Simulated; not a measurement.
Crystal: TaC.

```
Ta C
1.0
     0.00000    2.22300    2.22300
     2.22300    0.00000    2.22300
     2.22300    2.22300    0.00000
Ta C
1 1
Direct
  0.00000 0.00000 0.00000
  0.50000 0.50000 0.50000
```

Program: an electronic-structure code. Alike in all runs: cell as given; cutoff (eV) 330; smearing fermi-dirac 0.05 eV; basis error allowed 0.001 eV/atom.

Order these runs on this cell by their pressure, lowest first.
A. level PBEsol; potentials or basis all-electron LAPW, relativistic spinors; spin SOC, no magnetisation; k mesh 8 × 8 × 8
B. level PBEsol+U; potentials or basis all-electron LAPW, scalar-relativistic; spin off; U Ta d U = 8 eV; k mesh 10 × 10 × 10
C. level PBEsol+U; potentials or basis all-electron LAPW, scalar-relativistic; spin off; U Ta d U = 2 eV; k mesh 10 × 10 × 10
D. level PBEsol+U; potentials or basis all-electron LAPW, scalar-relativistic; spin off; U Ta d U = 6 eV; k mesh 10 × 10 × 10

A (-2.0 GPa), C (-0.2 GPa), D (3.3 GPa), B (5.4 GPa).

Caveats: U is the effective U less J, on atomic orbitals that reach past the spheres (some runs); U without spin polarisation on a metal has little footing (some runs); the U is typed as a test and isn't derived for this compound (some runs); the k mesh is thin for a metal, which can move the energy by tens of meV per atom (some runs).

Cost: 4 timed runs behind this (inputs of 2 atoms) took 11 s to 1.9 min of wall time each, on one thread of Arm Neoverse V1 or Intel Xeon Platinum 8488C (Sapphire Rapids). For example: PBEsol band structure with spin-orbit coupling, 1.9 min. The hosts were shared, and the program was a development build.
